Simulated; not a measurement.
**CuPt: the effect of target pressure**

CuPt:

```
Pt Cu
1.0
     1.36230    0.78652    4.24445
    -1.36230    0.78652    4.24445
     0.00000   -1.57305    4.24445
Pt Cu
1 1
Direct
  0.50000 0.50000 0.50000
  0.00000 0.00000 0.00000
```

The cell comes from a database or a generator and needn't be the stable form of this composition.

Alike in all runs:

| Item | Value |
| --- | --- |
| Program | unnamed code |
| Task | relaxation of cell and atoms |
| Functional | r2SCAN |
| Potentials or basis | built-in PAW |
| Cutoff | 500 eV (not typed: the program's choice for these potentials) |
| k mesh | 11 × 11 × 11 |
| Occupations | fermi-dirac, width 0.05 eV |
| Spin | no spin polarisation |

Each run relaxes the cell or the atoms first.

Question: One run gave: relaxed volume 12.26 Å³/atom. Which target pressure did it use?
A. 5 GPa
B. 30 GPa
C. 10 GPa
D. 0 GPa
E. 2 GPa

Answer: B.

```tsv
target pressure	relaxed volume (Å³/atom)
0 GPa	13.62
2 GPa	13.50
5 GPa	13.32
10 GPa	13.07
20 GPa	12.63
30 GPa	12.26
```

Caveats: the plane-wave basis is chosen anew once the cell has moved, so the energies of steps on either side of that aren't comparable; the PAW data sets come from PBE, with cores solved anew for the run's functional, which leaves a small shift of forces and pressure.

Cost: 6 timed runs behind this (r2SCAN cell relaxation; inputs of 2 atoms) needed 22 to 45 s of wall time each (median 32 s), on 2 threads of Arm Neoverse V2. Launch command: `dft run input.yaml --threads 2 --pin off --max-ram 5632MiB --backend cpu --events-out ev --progress --plain --runs-dir out`. The hosts were shared with other jobs. The program was a development build.
